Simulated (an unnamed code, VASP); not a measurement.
**Cross-check of Ga2O3 (C2/m) between VASP and the unnamed code**

One calculation is typed for both programs; each brings its own data sets. How far apart do they land? Of the first pair: The structure shown is the start of the unnamed-code relaxation below; VASP solves that cell, so the two are compared at the walk's first step.

Main program and level: unnamed code; plane waves, with VASP 6.6.1 beside it; PBEsol.

### 1. The structure

The cell holds 200 atoms: 80 Ga and 120 O. Cell: a = 15.236 Å, b = 11.621 Å, c = 12.650 Å, α = 103.3°, β = 103.9°, γ = 90.0°.

### 2. The unnamed code: relaxation, PBEsol

The unnamed code runs on its PAW soft_1 files.

The two programs are compared at the cell with which this relaxation starts, whose forces are those of its first step.

input.yaml reads:

```yaml
crystal:
  lattice:
    - [0.0, 15.2364910042, 0.0]
    - [-2.7604537593, 0.0, 11.2879152185]
    - [12.2779581966, -3.0472982008, 0.0078688676]
  atoms:
    - { symbol: Ga, position: [0.0682552972, 0.3427201886, 0.3412764858] }
    - { symbol: Ga, position: [0.1317447028, 0.1572798114, 0.1587235142] }
    - { symbol: Ga, position: [0.1818984528, 0.1023013088, 0.409492264] }
    - { symbol: Ga, position: [0.0181015472, 0.3976986912, 0.090507736] }
    - { symbol: O, position: [0.1007576869, 0.3720424594, 0.0037884346] }
    - { symbol: O, position: [0.0992423131, 0.1279575406, 0.4962115654] }
    - { symbol: O, position: [0.165357463, 0.2186196626, 0.3267873152] }
    - { symbol: O, position: [0.034642537, 0.2813803374, 0.1732126848] }
    - { symbol: O, position: [0.0330548149, 0.0547632684, 0.1652740744] }
    - { symbol: O, position: [0.1669451851, 0.4452367316, 0.3347259256] }
    - { symbol: Ga, position: [0.0682552972, 0.3427201886, 0.8412764858] }
    - { symbol: Ga, position: [0.1317447028, 0.1572798114, 0.6587235142] }
    - { symbol: Ga, position: [0.1818984528, 0.1023013088, 0.909492264] }
    - { symbol: Ga, position: [0.0181015472, 0.3976986912, 0.5905077359] }
    - { symbol: O, position: [0.1007576869, 0.3720424594, 0.5037884346] }
    - { symbol: O, position: [0.0992423131, 0.1279575406, 0.9962115654] }
    - { symbol: O, position: [0.165357463, 0.2186196626, 0.8267873152] }
    - { symbol: O, position: [0.034642537, 0.2813803374, 0.6732126848] }
    - { symbol: O, position: [0.0330548149, 0.0547632684, 0.6652740744] }
    - { symbol: O, position: [0.1669451851, 0.4452367316, 0.8347259256] }
    - { symbol: Ga, position: [0.0682552972, 0.8427201886, 0.3412764858] }
    - { symbol: Ga, position: [0.1317447028, 0.6572798114, 0.1587235142] }
    - { symbol: Ga, position: [0.1818984528, 0.6023013088, 0.409492264] }
    - { symbol: Ga, position: [0.0181015472, 0.8976986912, 0.090507736] }
    - { symbol: O, position: [0.1007576869, 0.8720424594, 0.0037884346] }
    - { symbol: O, position: [0.0992423131, 0.6279575406, 0.4962115654] }
    - { symbol: O, position: [0.165357463, 0.7186196626, 0.3267873152] }
    - { symbol: O, position: [0.034642537, 0.7813803374, 0.1732126848] }
    - { symbol: O, position: [0.0330548149, 0.5547632684, 0.1652740744] }
    - { symbol: O, position: [0.1669451851, 0.9452367316, 0.3347259256] }
    - { symbol: Ga, position: [0.0682552972, 0.8427201886, 0.8412764858] }
    - { symbol: Ga, position: [0.1317447028, 0.6572798114, 0.6587235142] }
    - { symbol: Ga, position: [0.1818984528, 0.6023013088, 0.909492264] }
    - { symbol: Ga, position: [0.0181015472, 0.8976986912, 0.5905077359] }
    - { symbol: O, position: [0.1007576869, 0.8720424594, 0.5037884346] }
    - { symbol: O, position: [0.0992423131, 0.6279575406, 0.9962115654] }
    - { symbol: O, position: [0.165357463, 0.7186196626, 0.8267873152] }
    - { symbol: O, position: [0.034642537, 0.7813803374, 0.6732126848] }
    - { symbol: O, position: [0.0330548149, 0.5547632684, 0.6652740744] }
    - { symbol: O, position: [0.1669451851, 0.9452367316, 0.8347259256] }
    - { symbol: Ga, position: [0.2682552972, 0.3427201886, 0.3412764858] }
    - { symbol: Ga, position: [0.3317447028, 0.1572798114, 0.1587235142] }
    - { symbol: Ga, position: [0.3818984528, 0.1023013088, 0.409492264] }
    - { symbol: Ga, position: [0.2181015472, 0.3976986912, 0.090507736] }
    - { symbol: O, position: [0.3007576869, 0.3720424594, 0.0037884346] }
    - { symbol: O, position: [0.2992423131, 0.1279575406, 0.4962115654] }
    - { symbol: O, position: [0.365357463, 0.2186196626, 0.3267873152] }
    - { symbol: O, position: [0.234642537, 0.2813803374, 0.1732126848] }
    - { symbol: O, position: [0.2330548149, 0.0547632684, 0.1652740744] }
    - { symbol: O, position: [0.3669451851, 0.4452367316, 0.3347259256] }
    - { symbol: Ga, position: [0.2682552972, 0.3427201886, 0.8412764858] }
    - { symbol: Ga, position: [0.3317447028, 0.1572798114, 0.6587235142] }
    - { symbol: Ga, position: [0.3818984528, 0.1023013088, 0.909492264] }
    - { symbol: Ga, position: [0.2181015472, 0.3976986912, 0.5905077359] }
    - { symbol: O, position: [0.3007576869, 0.3720424594, 0.5037884346] }
    - { symbol: O, position: [0.2992423131, 0.1279575406, 0.9962115654] }
    - { symbol: O, position: [0.365357463, 0.2186196626, 0.8267873152] }
    - { symbol: O, position: [0.234642537, 0.2813803374, 0.6732126848] }
    - { symbol: O, position: [0.2330548149, 0.0547632684, 0.6652740744] }
    - { symbol: O, position: [0.3669451851, 0.4452367316, 0.8347259256] }
    - { symbol: Ga, position: [0.2682552972, 0.8427201886, 0.3412764858] }
    - { symbol: Ga, position: [0.3317447028, 0.6572798114, 0.1587235142] }
    - { symbol: Ga, position: [0.3818984528, 0.6023013088, 0.409492264] }
    - { symbol: Ga, position: [0.2181015472, 0.8976986912, 0.090507736] }
    - { symbol: O, position: [0.3007576869, 0.8720424594, 0.0037884346] }
[... 8 lines left out ...]
    - { symbol: Ga, position: [0.3818984528, 0.6023013088, 0.909492264] }
    - { symbol: Ga, position: [0.2181015472, 0.8976986912, 0.5905077359] }
    - { symbol: O, position: [0.3007576869, 0.8720424594, 0.5037884346] }
    - { symbol: O, position: [0.2992423131, 0.6279575406, 0.9962115654] }
    - { symbol: O, position: [0.365357463, 0.7186196626, 0.8267873152] }
    - { symbol: O, position: [0.234642537, 0.7813803374, 0.6732126848] }
    - { symbol: O, position: [0.2330548149, 0.5547632684, 0.6652740744] }
    - { symbol: O, position: [0.3669451851, 0.9452367316, 0.8347259256] }
    - { symbol: Ga, position: [0.4682552972, 0.3427201886, 0.3412764858] }
    - { symbol: Ga, position: [0.5317447028, 0.1572798114, 0.1587235142] }
    - { symbol: Ga, position: [0.5818984528, 0.1023013088, 0.409492264] }
    - { symbol: Ga, position: [0.4181015472, 0.3976986912, 0.090507736] }
    - { symbol: O, position: [0.5007576869, 0.3720424594, 0.0037884346] }
    - { symbol: O, position: [0.4992423131, 0.1279575406, 0.4962115654] }
    - { symbol: O, position: [0.565357463, 0.2186196626, 0.3267873152] }
    - { symbol: O, position: [0.434642537, 0.2813803374, 0.1732126848] }
    - { symbol: O, position: [0.4330548149, 0.0547632684, 0.1652740744] }
    - { symbol: O, position: [0.5669451851, 0.4452367316, 0.3347259256] }
    - { symbol: Ga, position: [0.4682552972, 0.3427201886, 0.8412764858] }
    - { symbol: Ga, position: [0.5317447028, 0.1572798114, 0.6587235142] }
    - { symbol: Ga, position: [0.5818984528, 0.1023013088, 0.909492264] }
    - { symbol: Ga, position: [0.4181015472, 0.3976986912, 0.5905077359] }
    - { symbol: O, position: [0.5007576869, 0.3720424594, 0.5037884346] }
    - { symbol: O, position: [0.4992423131, 0.1279575406, 0.9962115654] }
    - { symbol: O, position: [0.565357463, 0.2186196626, 0.8267873152] }
    - { symbol: O, position: [0.434642537, 0.2813803374, 0.6732126848] }
    - { symbol: O, position: [0.4330548149, 0.0547632684, 0.6652740744] }
    - { symbol: O, position: [0.5669451851, 0.4452367316, 0.8347259256] }
    - { symbol: Ga, position: [0.4682552972, 0.8427201886, 0.3412764858] }
    - { symbol: Ga, position: [0.5317447028, 0.6572798114, 0.1587235142] }
    - { symbol: Ga, position: [0.5818984528, 0.6023013088, 0.409492264] }
    - { symbol: Ga, position: [0.4181015472, 0.8976986912, 0.090507736] }
    - { symbol: O, position: [0.5007576869, 0.8720424594, 0.0037884346] }
    - { symbol: O, position: [0.4992423131, 0.6279575406, 0.4962115654] }
    - { symbol: O, position: [0.565357463, 0.7186196626, 0.3267873152] }
    - { symbol: O, position: [0.434642537, 0.7813803374, 0.1732126848] }
    - { symbol: O, position: [0.4330548149, 0.5547632684, 0.1652740744] }
    - { symbol: O, position: [0.5669451851, 0.9452367316, 0.3347259256] }
    - { symbol: Ga, position: [0.4682552972, 0.8427201886, 0.8412764858] }
    - { symbol: Ga, position: [0.5317447028, 0.6572798114, 0.6587235142] }
    - { symbol: Ga, position: [0.5818984528, 0.6023013088, 0.909492264] }
    - { symbol: Ga, position: [0.4181015472, 0.8976986912, 0.5905077359] }
    - { symbol: O, position: [0.5007576869, 0.8720424594, 0.5037884346] }
    - { symbol: O, position: [0.4992423131, 0.6279575406, 0.9962115654] }
    - { symbol: O, position: [0.565357463, 0.7186196626, 0.8267873152] }
    - { symbol: O, position: [0.434642537, 0.7813803374, 0.6732126848] }
    - { symbol: O, position: [0.4330548149, 0.5547632684, 0.6652740744] }
    - { symbol: O, position: [0.5669451851, 0.9452367316, 0.8347259256] }
    - { symbol: Ga, position: [0.6682552972, 0.3427201886, 0.3412764858] }
    - { symbol: Ga, position: [0.7317447028, 0.1572798114, 0.1587235142] }
    - { symbol: Ga, position: [0.7818984528, 0.1023013088, 0.409492264] }
    - { symbol: Ga, position: [0.6181015472, 0.3976986912, 0.090507736] }
    - { symbol: O, position: [0.7007576869, 0.3720424594, 0.0037884346] }
    - { symbol: O, position: [0.6992423131, 0.1279575406, 0.4962115654] }
    - { symbol: O, position: [0.765357463, 0.2186196626, 0.3267873152] }
    - { symbol: O, position: [0.634642537, 0.2813803374, 0.1732126848] }
    - { symbol: O, position: [0.6330548149, 0.0547632684, 0.1652740744] }
    - { symbol: O, position: [0.7669451851, 0.4452367316, 0.3347259256] }
    - { symbol: Ga, position: [0.6682552972, 0.3427201886, 0.8412764858] }
    - { symbol: Ga, position: [0.7317447028, 0.1572798114, 0.6587235142] }
    - { symbol: Ga, position: [0.7818984528, 0.1023013088, 0.909492264] }
    - { symbol: Ga, position: [0.6181015472, 0.3976986912, 0.5905077359] }
    - { symbol: O, position: [0.7007576869, 0.3720424594, 0.5037884346] }
    - { symbol: O, position: [0.6992423131, 0.1279575406, 0.9962115654] }
    - { symbol: O, position: [0.765357463, 0.2186196626, 0.8267873152] }
    - { symbol: O, position: [0.634642537, 0.2813803374, 0.6732126848] }
    - { symbol: O, position: [0.6330548149, 0.0547632684, 0.6652740744] }
    - { symbol: O, position: [0.7669451851, 0.4452367316, 0.8347259256] }
    - { symbol: Ga, position: [0.6682552972, 0.8427201886, 0.3412764858] }
    - { symbol: Ga, position: [0.7317447028, 0.6572798114, 0.1587235142] }
    - { symbol: Ga, position: [0.7818984528, 0.6023013088, 0.409492264] }
    - { symbol: Ga, position: [0.6181015472, 0.8976986912, 0.090507736] }
    - { symbol: O, position: [0.7007576869, 0.8720424594, 0.0037884346] }
    - { symbol: O, position: [0.6992423131, 0.6279575406, 0.4962115654] }
    - { symbol: O, position: [0.765357463, 0.7186196626, 0.3267873152] }
    - { symbol: O, position: [0.634642537, 0.7813803374, 0.1732126848] }
    - { symbol: O, position: [0.6330548149, 0.5547632684, 0.1652740744] }
    - { symbol: O, position: [0.7669451851, 0.9452367316, 0.3347259256] }
    - { symbol: Ga, position: [0.6682552972, 0.8427201886, 0.8412764858] }
    - { symbol: Ga, position: [0.7317447028, 0.6572798114, 0.6587235142] }
    - { symbol: Ga, position: [0.7818984528, 0.6023013088, 0.909492264] }
    - { symbol: Ga, position: [0.6181015472, 0.8976986912, 0.5905077359] }
    - { symbol: O, position: [0.7007576869, 0.8720424594, 0.5037884346] }
    - { symbol: O, position: [0.6992423131, 0.6279575406, 0.9962115654] }
    - { symbol: O, position: [0.765357463, 0.7186196626, 0.8267873152] }
    - { symbol: O, position: [0.634642537, 0.7813803374, 0.6732126848] }
    - { symbol: O, position: [0.6330548149, 0.5547632684, 0.6652740744] }
    - { symbol: O, position: [0.7669451851, 0.9452367316, 0.8347259256] }
    - { symbol: Ga, position: [0.8682552972, 0.3427201886, 0.3412764858] }
    - { symbol: Ga, position: [0.9317447028, 0.1572798114, 0.1587235142] }
    - { symbol: Ga, position: [0.9818984528, 0.1023013088, 0.409492264] }
    - { symbol: Ga, position: [0.8181015472, 0.3976986912, 0.090507736] }
    - { symbol: O, position: [0.9007576869, 0.3720424594, 0.0037884346] }
    - { symbol: O, position: [0.8992423131, 0.1279575406, 0.4962115654] }
    - { symbol: O, position: [0.965357463, 0.2186196626, 0.3267873152] }
    - { symbol: O, position: [0.834642537, 0.2813803374, 0.1732126848] }
    - { symbol: O, position: [0.8330548149, 0.0547632684, 0.1652740744] }
    - { symbol: O, position: [0.9669451851, 0.4452367316, 0.3347259256] }
    - { symbol: Ga, position: [0.8682552972, 0.3427201886, 0.8412764858] }
    - { symbol: Ga, position: [0.9317447028, 0.1572798114, 0.6587235142] }
    - { symbol: Ga, position: [0.9818984528, 0.1023013088, 0.909492264] }
    - { symbol: Ga, position: [0.8181015472, 0.3976986912, 0.5905077359] }
    - { symbol: O, position: [0.9007576869, 0.3720424594, 0.5037884346] }
    - { symbol: O, position: [0.8992423131, 0.1279575406, 0.9962115654] }
    - { symbol: O, position: [0.965357463, 0.2186196626, 0.8267873152] }
    - { symbol: O, position: [0.834642537, 0.2813803374, 0.6732126848] }
    - { symbol: O, position: [0.8330548149, 0.0547632684, 0.6652740744] }
    - { symbol: O, position: [0.9669451851, 0.4452367316, 0.8347259256] }
    - { symbol: Ga, position: [0.8682552972, 0.8427201886, 0.3412764858] }
    - { symbol: Ga, position: [0.9317447028, 0.6572798114, 0.1587235142] }
    - { symbol: Ga, position: [0.9818984528, 0.6023013088, 0.409492264] }
    - { symbol: Ga, position: [0.8181015472, 0.8976986912, 0.090507736] }
    - { symbol: O, position: [0.9007576869, 0.8720424594, 0.0037884346] }
    - { symbol: O, position: [0.8992423131, 0.6279575406, 0.4962115654] }
    - { symbol: O, position: [0.965357463, 0.7186196626, 0.3267873152] }
    - { symbol: O, position: [0.834642537, 0.7813803374, 0.1732126848] }
    - { symbol: O, position: [0.8330548149, 0.5547632684, 0.1652740744] }
    - { symbol: O, position: [0.9669451851, 0.9452367316, 0.3347259256] }
    - { symbol: Ga, position: [0.8682552972, 0.8427201886, 0.8412764858] }
    - { symbol: Ga, position: [0.9317447028, 0.6572798114, 0.6587235142] }
    - { symbol: Ga, position: [0.9818984528, 0.6023013088, 0.909492264] }
    - { symbol: Ga, position: [0.8181015472, 0.8976986912, 0.5905077359] }
    - { symbol: O, position: [0.9007576869, 0.8720424594, 0.5037884346] }
    - { symbol: O, position: [0.8992423131, 0.6279575406, 0.9962115654] }
    - { symbol: O, position: [0.965357463, 0.7186196626, 0.8267873152] }
    - { symbol: O, position: [0.834642537, 0.7813803374, 0.6732126848] }
    - { symbol: O, position: [0.8330548149, 0.5547632684, 0.6652740744] }
    - { symbol: O, position: [0.9669451851, 0.9452367316, 0.8347259256] }
basis:
  ecutwfc: 420
  xc_grid: 2
hamiltonian:
  xc: pbesol
  pseudopotentials: { kind: paw, paw: { folder: soft_1 }, xc_functional: pbe }
kpoints:
  mp_grid: { grid: [1, 1, 1] }
scf:
  occupations: { method: fermi_dirac, width: 0.01 }
  max_iter: 100
  lower_state_search: "off"
output:
  forces: true
relax:
  f_tol: 0.015
  max_steps: 120
  random_displacement: { amplitude: 0.06, seed: 8347 }
checkpoint:
  write: "../pristine.rattled.run"
  compress: false
  write_wavefunctions: false
  write_every: 100000
```

Run with:

```sh
$ dft run input.yaml --threads 32 --pin off --max-ram 84787MiB --backend cuda --events-out ev --progress --plain --runs-dir out --max-vram 78GiB
```

Numbers of over 12 decimals in the logs are rounded to 6 here.

Log:

```text
Engine: dft, aarch64-unknown-linux-gnu
Pseudopotentials: kind: paw
Pseudopotential: Ga, paw, valence charge 13, recommended cutoff 420 eV (normal), soft_1/Ga.paw
Pseudopotential: O, paw, valence charge 6, recommended cutoff 420 eV (normal), soft_1/O.paw
Functional definition: PBEsol
  exchange = pbesol_x
  correlation = pbesol_c
[...]
Crystal: 200 atoms, lattice volume = 2111.995 Å³
Basis set: ecut = 420 eV, 41263 PW (Γ), exchange–correlation on 216×160×180 points (8 copies of the dense FFT grid, shifted against one another)
Bands: 1080, of which v1, the nominal top of the filled ones, is band 880 counted from 1 (879 counted from 0)
Symmetry: 1 space group operations
k-points: 1
Non-local potential: Ga, projectors of the file, l = 0: 2, l = 1: 2, l = 2: 3, l = 3: 1
Non-local potential: O, projectors of the file, l = 0: 2, l = 1: 2, l = 2: 1
PAW form: soft (Blöchl's): semilocal exchange-correlation on the pseudo side does not see the compensation charge
PAW frozen core: Ga, regenerated for the run's functional, and the local potential with it (the file was generated under x = pbe(κ = 0.804, μ = 0.219515), c = pbe(β = 0.066725))
PAW frozen core: O, regenerated for the run's functional, and the local potential with it (the file was generated under x = pbe(κ = 0.804, μ = 0.219515), c = pbe(β = 0.066725))
PAW one-centre angular grid: Ga, 590 points (default); XC on 64 Gauss nodes
PAW one-centre angular grid: O, 110 points (default); XC on 64 Gauss nodes
Initial density: superposition of atomic densities (chi_scale 0.1, normalization cell, long waves kept (reshape's long-wave potential 0.12 eV rms))
Initial wavefunctions: pseudopotential atomic-orbital guess
[...]
Functional: x = pbesol(κ = 0.804, μ = 0.123457), c = pbesol(β = 0.046)
SCF iter   1: F=—  HF=-366875.219446 eV  |Δ(HF+E_count)|=         —  Δρ=1.16e-1  dr2=1.30e2  Hψ=3383
preconditioner: auto → Resta (q_TF=auto, 2.647 Å⁻¹)  ε∞=4.3  [insulator: Δε(μ)=2.324 eV  Ē_g=18.650 eV  σ=0.010 eV  W_gap=1.00  n_scr=656 (ndim 8)  ℏωp=33.9 eV  f_vac=0.000  D(μ)=0.00/eV (n_scr^D=0)  ε∞_Penn≈4.3]
SCF iter   2: F=—  HF=-366843.458428 eV  |Δ(HF+E_count)|=    3.18e1  Δρ=5.34e-2  dr2=3.14e1  Hψ=2006
[...]
SCF iter   9: F=-366830.345843 eV  HF=-366830.345844 eV  |Δ(HF+E_count)|=   2.70e-5  Δρ=8.73e-6  dr2=2.39e-6  Hψ=3186
SCF 1 converged in 9 iterations: F = -366830.345843 eV  dr2 = 2.39e-6
  greatest PAW one-centre occupation: 0.998 electrons in one spin orbital (limit 2), on the Ga atom at site 101 (counted from 0), in its partial waves of l = 2
relax step   1: F+E_penalty+E_count = -366830.34584292 eV  Δ(F+E_penalty+E_count) = +0.000e0 eV  max|allowed force component| = 2.605e0 eV/Å  Δτ_max = 0.0000 Å  (9 SCF iters, dr2 threshold 5.63e-6 eV, accepted)
[...]
relax step   2: F+E_penalty+E_count = -366834.58626252 eV  Δ(F+E_penalty+E_count) = -4.240e0 eV  max|allowed force component| = 1.312e0 eV/Å  Δτ_max = 0.0726 Å  (7 SCF iters, dr2 threshold 1.00e-4 eV, accepted)
[...]
relax step   3: F+E_penalty+E_count = -366836.54503966 eV  Δ(F+E_penalty+E_count) = -1.959e0 eV  max|allowed force component| = 3.339e-2 eV/Å  Δτ_max = 0.0717 Å  (7 SCF iters, dr2 threshold 1.00e-4 eV, accepted)
[...]
relax step   4: F+E_penalty+E_count = -366836.54504273 eV  Δ(F+E_penalty+E_count) = -3.062e-6 eV  max|allowed force component| = 3.332e-2 eV/Å  Δτ_max = 0.0000 Å  (4 SCF iters, accepted)
[...]
relax step   5: F+E_penalty+E_count = -366836.54812611 eV  Δ(F+E_penalty+E_count) = -3.083e-3 eV  max|allowed force component| = 2.149e-3 eV/Å  Δτ_max = 0.0054 Å  (7 SCF iters, accepted)
SCF converged after 7 iterations
Free energy (F): -366836.548126 eV
Harris-Foulkes:  -366836.548126 eV  (|F-HF|=6.52e-9)
Internal energy: -366836.548126 eV  (E = F + TS)
E sigma→0 (E₀):  -366836.548126 eV
Fermi energy:    9.017719 eV
--- Per-component energies (eV) ---
  E_band       = -2345.977089
  E_kinetic    = 29193.475314
  E_local      = -140158.081795  (includes V_loc(G=0)·N_el)
  E_nonlocal   = -550.097722
  E_hartree    = 81752.086011
  E_xc         = -13394.939538
  E_vxc        = -15249.222979  (∫ρ·V_xc dr)
  E_paw        = -175771.913432  (= ΣΔE_a)
  E_vpaw       = -39086.305135  (= ΣTr[D̂ρ^β])
  E_aug_tail   = 0.073681  (compensation charges beyond the density's cutoff)
  E_ewald      = -147980.423524
  E_core_change = 73.272879  (= ΣΔE_core)
  E_smearing   = -0.000000  (= −TS)
  E_closure    = -0.000000  (closes the sum)
  Σ components = -366836.548126   (vs F -366836.548126, Δ=0.00e0)
--- Forces (eV/Å), atoms counted from 1 ---
  atom   1  Ga    -0.00090873     0.00092154     0.00062802
  atom   2  Ga    -0.00059029     0.00065069    -0.00027494
  atom   3  Ga    -0.00026290     0.00079509     0.00092451
  atom   4  Ga     0.00081820     0.00037182     0.00059036
  atom   5  O     -0.00109868     0.00009193    -0.00038207
  atom   6  O     -0.00108986     0.00012398    -0.00043045
  [... 194 more lines of this table ...]
  max |Σ_I F_I| component: 1.58e-5 eV/Å
--- Relaxed structure (5 steps of the walk, 5 accepted, 0 SCFs on fresh bases) ---
  F+E_penalty+E_count = -366836.54812611 eV   max|allowed force component| = 2.149e-3 eV/Å
  atoms:
    - { symbol: Ga, position: [0.068174, 0.342746, 0.340949] }
    - { symbol: Ga, position: [0.131699, 0.157184, 0.158498] }
    - { symbol: Ga, position: [0.181881, 0.102348, 0.409339] }
    - { symbol: Ga, position: [0.018009, 0.397590, 0.090118] }
    - { symbol: O, position: [0.100680, 0.371921, 0.00346931] }
    - { symbol: O, position: [0.099216, 0.128029, 0.496005] }
  [... 194 more lines of this table ...]
```

Run time: 7.4 s. Hardware: 1 × NVIDIA GB200 (shared by up to 2 runs) with 32 threads of Arm Neoverse V2, shared host; peak memory 1.3 GiB.

Reading the cycles: dr2 is the Hartree energy of the density residual (eV), the measure of convergence; HF is the Harris–Foulkes estimate of the energy, which meets the free energy F at convergence.

(Part 1 of 2 ends here.)

[Lines on the potential files, build, host, timing and source positions are cut from VASP's logs without a mark.]

[Logs are printed without paths, hosts, clocks, repeated set-up lines and the standing remarks that a program may print on its own settings, such as how far it seeks lower states.]

[Hosts, paths, dates, database ids (printed as entryN), source tags and the programs' standing remarks are cut or masked in the printed files.]

[VASP runs that did not converge can be left out without a line of their own.]
